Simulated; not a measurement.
Crystal: EuCd2Sb2.

```xyz
5
Lattice="4.7439 0.0000 0.0000 -2.3720 4.1084 0.0000 0.0000 0.0000 7.7045" Properties=species:S:1:pos:R:3 pbc="T T T"
Eu    0.0000    0.0000    0.0000
Sb    0.0000    2.7389    1.8921
Sb    2.3720    1.3695    5.8124
Cd    0.0000    2.7389    4.8900
Cd    2.3720    1.3695    2.8145
```

The cell is a database's computed one.

Base run:

* Program: an electronic-structure code
* Functional: LDA
* Potentials or basis: built-in PAW
* Cutoff: 420 eV
* Density cutoff: 1680 eV
* k mesh: 5 × 5 × 3
* Occupations: fermi-dirac, width 0.05 eV
* Spin: non-collinear spin, ferromagnetic start, spin-orbit coupling
* Starting moments: [[4.041, 4.041, 4.041], [0.0, 0.0, 0.0], [0.0, 0.0, 0.0], [0.0, 0.0, 0.0], [0.0, 0.0, 0.0]] μB

Its results: band gap on the k mesh none (metal or under the smearing width); pressure -3.9 GPa; net moment 6.90 μB per cell; largest force 0.056 eV/Å.

The run is repeated on the same cell with these changes: functional from LDA to r2SCAN; cutoff from 420 eV to 500 eV; density cutoff from 1680 eV to 2000 eV; moments at the start from [4.04, 4.04, 4.04, 0.0, 0.0, 0.0, 0.0, 0 to [0.0, 0.0, 7.0, 0.0, 0.0, 0.0, 0.0, 0.0,. What comes out?

Band gap on the k mesh none (metal or under the smearing width); pressure -0.2 GPa; net moment 6.92 μB per cell; largest force 0.027 eV/Å.

Caveats: a cell with one magnetic atom can't hold antiferromagnetic order, which such compounds often take; without U or exact exchange the f levels are misplaced, which can close gaps and shift moments and volumes; the PAW data sets come from PBE, with cores solved anew for the run's functional, which leaves a small shift of forces and pressure; the magnetic or orbital state may not be the lowest (some runs).

Not every run made on this cell is shown here.

Wall time of the runs with 5 atoms in the input: r2SCAN band structure with spin-orbit coupling, 3.4 min on 2 threads of AMD EPYC 9R45 (Zen 5); LDA band structure with spin-orbit coupling, 6.9 min on 2 threads of AMD EPYC 9R14 (Zen 4). Launch command: `dft run input.yaml --threads 2 --pin off --max-ram 5632MiB --backend cpu --events-out ev --progress --plain --runs-dir out`. This isn't a like-for-like benchmark. The hosts were shared with other jobs. The program was a development build.
